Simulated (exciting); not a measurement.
# Cu3Sn (Fm-3m) in exciting: reference runs

How does Cu3Sn come out in PBEsol? The cell is run as given.

All numbers are computed with exciting sodium; they aren't measurements. Logs are shortened: lines on timing, memory, paths and dates and some standing lists are left out, and cuts for length are marked.

## 1. The structure

Symmetry: Fm-3m, No. 225, cubic system. The conventional cell has a = 6.166 Å, b = 6.166 Å, c = 6.166 Å, α = 90.00°, β = 90.00°, γ = 90.00°. Around Sn (site symmetry m-3m) lie 8 Cu at 2.67 Å. Cu (site symmetry -43m) is surrounded by 4 Sn at 2.67 Å and 4 Cu at 2.67 Å. Cu (site symmetry m-3m) has 8 Cu at 2.67 Å as nearest neighbours.

The cell comes from a database or a generator and needn't be the stable form of this composition.

## 2. Single point, PBEsol

Contents of input.xml:

```xml
<input>
  <title>Cu3Sn</title>
  <structure speciespath="./" tshift="false">
    <crystal scale="1">
      <basevect>0.000000000000 5.826072885374 5.826072885374</basevect>
      <basevect>5.826072885374 0.000000000000 5.826072885374</basevect>
      <basevect>5.826072885374 5.826072885374 0.000000000000</basevect>
    </crystal>
    <species speciesfile="Sn.xml" rmt="2.3">
      <atom coord="0.000000000000 0.000000000000 0.000000000000"/>
    </species>
    <species speciesfile="Cu.xml" rmt="2">
      <atom coord="0.250000000000 0.250000000000 0.250000000000"/>
      <atom coord="0.750000000000 0.750000000000 0.750000000000"/>
      <atom coord="0.500000000000 0.500000000000 0.500000000000"/>
    </species>
  </structure>
  <groundstate do="fromscratch" ngridk="8 8 8" rgkmax="9" gmaxvr="14" lmaxapw="10" lmaxmat="10" lmaxvr="8" xctype="GGA_PBE_SOL" stype="Fermi Dirac" swidth="0.00183747" nempty="26" ValenceRelativity="iora*" epsengy="1e-05" epspot="1e-05" maxscl="60" tforce="true" outputlevel="normal"/>
  <properties>
    <chargedensityplot>
      <plot3d>
        <box grid="22 22 22">
          <origin coord="0 0 0"/>
          <point coord="1 0 0"/>
          <point coord="0 1 0"/>
          <point coord="0 0 1"/>
        </box>
      </plot3d>
    </chargedensityplot>
    <elfplot>
      <plot3d>
        <box grid="22 22 22">
          <origin coord="0 0 0"/>
          <point coord="1 0 0"/>
          <point coord="0 1 0"/>
          <point coord="0 0 1"/>
        </box>
      </plot3d>
    </elfplot>
    <exccplot>
      <plot3d>
        <box grid="22 22 22">
          <origin coord="0 0 0"/>
          <point coord="1 0 0"/>
          <point coord="0 1 0"/>
          <point coord="0 0 1"/>
        </box>
      </plot3d>
    </exccplot>
  </properties>
</input>
```

Potentials or basis: all-electron LAPW+lo, shipped species files, valence relativity iora*.

The run is started by

```sh
$ OMP_NUM_THREADS=1 exciting_smp
```

INFO.OUT:

```text
================================================================================
EXCITING SODIUM started
[... 10 lines left out ...]

 Lattice vectors (cartesian) :
      0.0000000000      5.8260728854      5.8260728854
      5.8260728854      0.0000000000      5.8260728854
      5.8260728854      5.8260728854      0.0000000000

 Reciprocal lattice vectors (cartesian) :
     -0.5392298921      0.5392298921      0.5392298921
      0.5392298921     -0.5392298921      0.5392298921
      0.5392298921      0.5392298921     -0.5392298921

 Unit cell volume                           :     395.5102435106
 Brillouin zone volume                      :       0.6271650798

 Species :    1 (Sn)
     parameters loaded from                 :    Sn.xml
     name                                   :    tin
     nuclear charge                         :     -50.00000000
     electronic charge                      :      50.00000000
     atomic mass                            :  216395.09200000
     muffin-tin radius                      :       2.30000000
     # of radial points in muffin-tin       :     400

     atomic positions (lattice) :
       1 :   0.00000000  0.00000000  0.00000000

 Species :    2 (Cu)
     parameters loaded from                 :    Cu.xml
     name                                   :    copper
     nuclear charge                         :     -29.00000000
     electronic charge                      :      29.00000000
     atomic mass                            :  115837.27170000
     muffin-tin radius                      :       2.00000000
     # of radial points in muffin-tin       :     350

     atomic positions (lattice) :
       1 :   0.25000000  0.25000000  0.25000000
       2 :   0.75000000  0.75000000  0.75000000
       3 :   0.50000000  0.50000000  0.50000000

 Total number of atoms per unit cell        :       4

 Spin treatment                             :    spin-unpolarised

 Number of Bravais lattice symmetries       :      48
 Number of crystal symmetries               :      48

 k-point grid                               :       8    8    8
 Total number of k-points                   :      29
 k-point set is reduced with crystal symmetries

 R^MT_min * |G+k|_max (rgkmax)              :       9.00000000
 Species with R^MT_min                      :       2 (Cu)
 Maximum |G+k| for APW functions            :       4.50000000
 Maximum |G| for potential and density      :      14.00000000

 G-vector grid sizes                        :      40    40    40
 Total number of G-vectors                  :   18197

 Maximum angular momentum used for
     APW functions                          :      10
     computing H and O matrix elements      :      10
     potential and density                  :       8
     inner part of muffin-tin               :       2

 Total nuclear charge                       :    -137.00000000
 Total electronic charge                    :     137.00000000
 Total core charge                          :      66.00000000
 Total valence charge                       :      71.00000000

 Number of empty states                     :      26
 Total number of valence states             :      62

 Maximum Hamiltonian size                   :     673
 Maximum number of plane-waves              :     620
 Total number of local-orbitals             :      53

 Exchange-correlation type                  :      22
[... 23 lines left out ...]
+ SCF iteration number :    1                                                  +
++++++++++++++++++++++++++++++++++++++++++++++++++++++++++++++++++++++++++++++++
 Total energy                               :    -11090.75823760
 _______________________________________________________________
 Fermi energy                               :         0.36881926
 Kinetic energy                             :     11567.98489515
 Coulomb energy                             :    -22299.57249891
 Exchange energy                            :      -351.34621740
 Correlation energy                         :        -7.82441645

 DOS at Fermi energy (states/Ha/cell)       :        28.05834587

 Electron charges :
     core                                   :        66.00000000
     core leakage                           :         0.00517008
     valence                                :        71.00000000
     interstitial                           :         8.73701680
     charge in muffin-tin spheres :
                  atom     1    Sn          :        47.60472643
                  atom     2    Cu          :        26.87461637
                  atom     3    Cu          :        26.87461637
                  atom     4    Cu          :        26.90902402
     total charge in muffin-tins            :       128.26298320
     total charge                           :       137.00000000

++++++++++++++++++++++++++++++++++++++++++++++++++++++++++++++++++++++++++++++++
+ SCF iteration number :    2                                                  +
++++++++++++++++++++++++++++++++++++++++++++++++++++++++++++++++++++++++++++++++
 Total energy                               :    -11150.86865033
 _______________________________________________________________
 Fermi energy                               :         0.32043212
 Kinetic energy                             :     11543.54498155
 Coulomb energy                             :    -22332.19267949
 Exchange energy                            :      -354.37041735
 Correlation energy                         :        -7.85053505

 DOS at Fermi energy (states/Ha/cell)       :        38.96236042

 Electron charges :
     core                                   :        66.00000000
     core leakage                           :         0.00468600
     valence                                :        71.00000000
     interstitial                           :         7.32145542
     charge in muffin-tin spheres :
                  atom     1    Sn          :        47.32547649
                  atom     2    Cu          :        27.47425081
                  atom     3    Cu          :        27.47425081
                  atom     4    Cu          :        27.40456647
     total charge in muffin-tins            :       129.67854458
     total charge                           :       137.00000000
[... 502 lines left out ...]
++++++++++++++++++++++++++++++++++++++++++++++++++++++++++++++++++++++++++++++++
+ SCF iteration number :   19                                                  +
++++++++++++++++++++++++++++++++++++++++++++++++++++++++++++++++++++++++++++++++
 Total energy                               :    -11137.42405771
 _______________________________________________________________
 Fermi energy                               :         0.32179917
 Kinetic energy                             :     11546.71369265
 Coulomb energy                             :    -22322.70362745
 Exchange energy                            :      -353.59074288
 Correlation energy                         :        -7.84338002

 DOS at Fermi energy (states/Ha/cell)       :        35.35168634

 Electron charges :
     core                                   :        66.00000000
     core leakage                           :         0.00479918
     valence                                :        71.00000000
     interstitial                           :         7.59436138
     charge in muffin-tin spheres :
                  atom     1    Sn          :        47.43072214
                  atom     2    Cu          :        27.33596878
                  atom     3    Cu          :        27.33596878
                  atom     4    Cu          :        27.30297893
     total charge in muffin-tins            :       129.40563862
     total charge                           :       137.00000000

 RMS change in effective potential (target) :  0.371830E-09  ( 0.100000E-04)
 Absolute change in total energy   (target) :  0.100103E-05  ( 0.100000E-04)
 Charge distance                   (target) :  0.412067E-09  ( 0.100000E-04)
 Abs. change in max-nonIBS-force   (target) :   0.00000      ( 0.500000E-04)

++++++++++++++++++++++++++++++++++++++++++++++++++++++++++++++++++++++++++++++++
| Convergency criteria checked for the last 2 iterations                       +
| Convergence targets achieved. Performing final SCF iteration                 +
++++++++++++++++++++++++++++++++++++++++++++++++++++++++++++++++++++++++++++++++
 Total energy                               :    -11137.42405733
 _______________________________________________________________
 Fermi energy                               :         0.32179917
 Kinetic energy                             :     11546.71369278
 Coulomb energy                             :    -22322.70362722
 Exchange energy                            :      -353.59074287
 Correlation energy                         :        -7.84338002

 DOS at Fermi energy (states/Ha/cell)       :        35.35168635

 Electron charges :
     core                                   :        66.00000000
     core leakage                           :         0.00479918
     valence                                :        71.00000000
     interstitial                           :         7.59436138
     charge in muffin-tin spheres :
                  atom     1    Sn          :        47.43072214
                  atom     2    Cu          :        27.33596878
                  atom     3    Cu          :        27.33596878
                  atom     4    Cu          :        27.30297893
     total charge in muffin-tins            :       129.40563862
     total charge                           :       137.00000000

++++++++++++++++++++++++++++++++++++++++++++++++++++++++++++++++++++++++++++++++
+ Self-consistent loop stopped                                                 +
++++++++++++++++++++++++++++++++++++++++++++++++++++++++++++++++++++++++++++++++
 STATE.OUT is written

--------------------------------------------------------------------------------
- Writing atomic positions and forces                                          -
--------------------------------------------------------------------------------

 Atomic positions (lattice) :
 atom     1  Sn  :     0.00000000    0.00000000    0.00000000
 atom     2  Cu  :     0.25000000    0.25000000    0.25000000
 atom     3  Cu  :     0.75000000    0.75000000    0.75000000
 atom     4  Cu  :     0.50000000    0.50000000    0.50000000

 Total atomic forces including IBS (cartesian) :
 atom     1  Sn  :    -0.00000000    0.00000000   -0.00000000
 atom     2  Cu  :     0.00000000   -0.00000000    0.00000000
 atom     3  Cu  :    -0.00000000    0.00000000   -0.00000000
 atom     4  Cu  :     0.00000000   -0.00000000   -0.00000000

 Atomic force components including IBS (cartesian) :
 atom     1  Sn  :     0.00000000   -0.00000000   -0.00000000   HF force
                 :     0.00000000   -0.00000000    0.00000000   core correction
                 :     0.00000000   -0.00000000    0.00000000   IBS correction
 atom     2  Cu  :    -0.00000000    0.00000000   -0.00000000   HF force
                 :     0.00000000    0.00000000   -0.00000000   core correction
                 :    -0.00000000   -0.00000000    0.00000000   IBS correction
 atom     3  Cu  :     0.00000000   -0.00000000    0.00000000   HF force
                 :    -0.00000000    0.00000000    0.00000000   core correction
                 :    -0.00000000    0.00000000   -0.00000000   IBS correction
 atom     4  Cu  :    -0.00000000    0.00000000   -0.00000000   HF force
                 :    -0.00000000   -0.00000000   -0.00000000   core correction
                 :     0.00000000   -0.00000000    0.00000000   IBS correction

********************************************************************************
[... 7 lines left out ...]
| EXCITING SODIUM stopped                                                      =
================================================================================
```

Wall time 4.9 min (1 thread of Intel Xeon 6975P-C (Granite Rapids), shared host); peak memory 0.2 GiB.

Results:

| Quantity | Value |
| --- | --- |
| Free energy | -303064.7580 eV |
| Band gap on the k mesh | none (metal or under the smearing width) |
| All electrons inside the program's atomic spheres | Sn 47.43; Cu 27.34, 27.30 (radii Sn 2.3, Cu 2.0 bohr) |

Caveat: the log's total energy holds no entropy term; the free energy is that total less TS from the occupations.
